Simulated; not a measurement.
Compressing BaAgAs: a fit and a missing row

BaAgAs, P6_3/mmc, a = 4.655 Å, c = 9.065 Å. The structure is a COD entry; whether it is the stable form wasn't checked. The program: PBE, PAW, 420 eV, Γ-centred 9×9×4 mesh on 6 atoms, Gaussian smearing 0.10 eV; no spin polarisation. Shape and atoms are relaxed at each volume; pressure is positive in compression.

| V (Å³/atom) | P (GPa) |
| --- | --- |
| 24.948 | ? |
| 25.799 | 4.98 |
| 26.649 | 3.04 |
| 27.500 | 1.39 |
| 28.350 | -0.02 |
| 29.201 | -1.22 |
| 30.051 | -2.25 |
| 31.185 | -3.39 |

Take V0 = 28.350 Å³/atom, count pressures from its P0 = -0.02 GPa, fit the third-order Birch–Murnaghan form to the other rows, and predict the missing pressure.

With the Eulerian strain f = ½[(V0/V)^(2/3) − 1] and y = (P − P0)/[3f(1 + 2f)^(5/2)], the form is the line y = B0 + 1.5 B0 (B0′ − 4) f. Rows (f, y): 0.03244, 43.9; 0.02106, 43.7; 0.01025, 43.6; -0.00976, 43.1; -0.01905, 43.0; -0.03078, 42.8. Means f = 0.0006933, y = 43.350; Σ(Δf)² = 0.003004, ΣΔfΔy = 0.05381; the slope is their ratio. y = 43.34 + 17.92 f GPa, so B0 = 43.3 GPa and B0′ = 4 + 2 × (17.92)/(3 × 43.34) = 4.28. At V = 24.948, f = 0.04448, y = 44.14 and P = 7.27 GPa. The run gave 7.24 GPa, so the fit is 0.03 GPa too high, a small miss on the scale of the series.

Cost: 8 runs of about 9.7 core-minutes in all, on Arm Neoverse V1 (shared hosts).